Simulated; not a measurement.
**Ionic part of the dielectric constant of MgBr2, mode by mode**

All numbers below come from DFT PBEsol, scalar-relativistic, plane waves, PAW. Settings: 420 eV plane-wave cutoff, Γ-centred 6×6×4 mesh, fixed occupations. No spin polarisation. Phonons by linear response, acoustic sum rule imposed.

It takes space group P-3m1 (No. 164, trigonal). The conventional cell has a = 3.819 Å, b = 3.819 Å, c = 6.597 Å, α = 90.00°, β = 90.00°, γ = 120.00°. Mg (site symmetry -3m) has 6 Br at 2.67 Å as nearest neighbours. Br (site symmetry 3m) is surrounded by 3 Mg at 2.67 Å.

The crystal is built of layers and no dispersion correction was added, so the binding between them is poorly described, and with it their spacing and whatever depends on it.

The primitive cell has V = 83.33 Å³ and ε∞,yy = 3.469. Each polar mode adds Δε = (4.92064×10⁷/V)·S/ν² along y, with S its oscillator strength in e²/amu, ν in cm⁻¹ and V in Å³.

Q: From these modes, find each Δε and ε0,yy.
```
ν (cm⁻¹) S_yy (e²/amu)
   206.2         0.2595
```

A:
```csv
ν (cm⁻¹),Δε
206.2,3.60
```

The sum is 3.602, so ε0,yy = 7.07; the run's tensor has 7.07.

Q: Where do the longitudinal modes lie for a wave vector along y?

A: At 294 cm⁻¹. The Lyddane–Sachs–Teller product Π(ν_LO/ν_TO)² = 2.04 matches ε0/ε∞ = 2.04.

Cost: 1 run of about 7.6 core-minutes, on Intel Xeon Platinum 8375C (Ice Lake) (shared hosts).